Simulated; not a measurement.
Computed with DFT PBE, scalar-relativistic, plane waves, PAW.

Settings: cutoff 420 eV, Γ-centred mesh 10×9×9 on the computed 4-atom cell, Gaussian smearing of 0.10 eV; no spin polarisation.

```
Li Cd
1.0
    -0.06793    3.42365    3.42365
     3.35571    0.00000    3.35571
     3.35571    3.35571    0.00000
Li Cd
1 3
Direct
  0.99474 0.00175 0.00175
  0.15509 0.28164 0.28164
  0.83325 0.72225 0.72225
  0.51691 0.49436 0.49436
```

(1) Is this geometry at equilibrium? Which atom feels the largest force?

(2) Give all forces and the stress.

## Answers

(1) It isn't. Atom 2 (Cd) feels (-1.24, 1.25, 1.25) eV/Å, 2.158 eV/Å in size.

(2)
```json
{"atom": "Li1", "Fx": "-0.008", "Fy": "0.008", "Fz": "0.008"}
{"atom": "Cd2", "Fx": "-1.244", "Fy": "1.247", "Fz": "1.247"}
{"atom": "Cd3", "Fx": "0.588", "Fy": "-0.590", "Fz": "-0.590"}
{"atom": "Cd4", "Fx": "0.664", "Fy": "-0.665", "Fz": "-0.665"}
```
Stress (GPa, compression positive):
```
 5.79 -2.43 -2.43
-2.43  5.92  2.56
-2.43  2.56  5.92
```

Run time: the PBE single point behind this (4 atoms in its input) needed 47 s of wall time on one thread (processor not recorded). Command: `dft run input.yaml --threads 1 --pin off --max-ram 1331MiB --backend cpu --events-out ev --progress --plain --runs-dir out`. The program was a development build.
